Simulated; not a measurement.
Runs of the program on BAs. It takes space group F-43m (No. 216, cubic). The conventional cell has a = 4.777 Å, b = 4.777 Å, c = 4.777 Å, α = 90.00°, β = 90.00°, γ = 90.00°. Around As (site symmetry -43m) lie 4 B at 2.07 Å. B (site symmetry -43m) is surrounded by 4 As at 2.07 Å.

| task | level | potentials or basis | spin | cell | k mesh | cutoff (eV) | smearing | scf algorithm | basis error allowed | other keys | gap on the mesh (eV) | pressure (GPa) | moment (μB) |
| --- | --- | --- | --- | --- | --- | --- | --- | --- | --- | --- | --- | --- | --- |
| band structure | PBE-LDA | all-electron PAW datasets made for the crystal | collinear, random start | volume scaled by 0.88 | 10 × 10 × 10 | 360 | fermi-dirac 0.05 eV | - | - | - | 1.41 | (b) | 0.00 |
| relaxation of cell and atoms | rPW86-PBE | all-electron LAPW, scalar-relativistic | non-collinear, ferromagnetic start | relaxed from: atoms moved at random, drawn with an rms of 0.02 Å | 8 × 8 × 8 | - | fermi-dirac 0.01 eV | - | 0.001 eV/atom | - | 1.39 | 0.0 | 0.00 |
| projected density of states | PBEsol | all-electron LAPW, scalar-relativistic | non-collinear, ferromagnetic start | as given | 8 × 8 × 8 | 315 | methfessel-paxton 0.05 eV | direct_min | 0.001 eV/atom | scf.algorithm = direct_min | 1.10 | (a) | 0.00 |
| single point | RPBE+D3(BJ) | all-electron PAW datasets made for the crystal | collinear, ferromagnetic start | as given | 10 × 10 × 10 | 340 | cold 0.1 eV | - | - | - | 1.22 | -13.3 | 0.00 |
| single point | PBEsol+D3(BJ) | all-electron PAW datasets made for the crystal | collinear, ferromagnetic start | as given | 15 × 15 × 15 | 340 | fermi-dirac 0.1 eV | - | - | kpoints.mp_grid.grid = 15 × 15 × 15 | 1.09 | (c) | 0.00 |

Problem. Estimate the missing entries.

Solution. (a) -0.8; (b) 34.4; (c) -4.1.

Caveats: the starting moments weren't kept; the program listed the state as in doubt (some runs); an odd mesh through Γ misses points on the zone boundary, where band edges often lie (some runs).

A k mesh can miss the band edges, and the runs leave out spin-orbit coupling on As.

The runs don't all hold the same shells in valence.

Runs at the PBE level aren't shown here.

Time and hardware: 5 timed runs behind this (inputs of 2 atoms) took 12 s to 8.4 min of wall time each (median 26 s), on one thread of Intel Xeon 6975P-C (Granite Rapids). Among them: RPBE+D3(BJ) single point, 12 s; PBE-LDA band structure, 20 s; PBEsol+D3(BJ) single point, 26 s; rPW86-PBE cell relaxation, 8.4 min. Launch command: `dft run input.yaml --threads 1 --pin off --max-ram 2560MiB --backend cpu --events-out ev --progress --plain --runs-dir out`. This isn't a like-for-like benchmark. The hosts were shared with other jobs. The program was a development build.
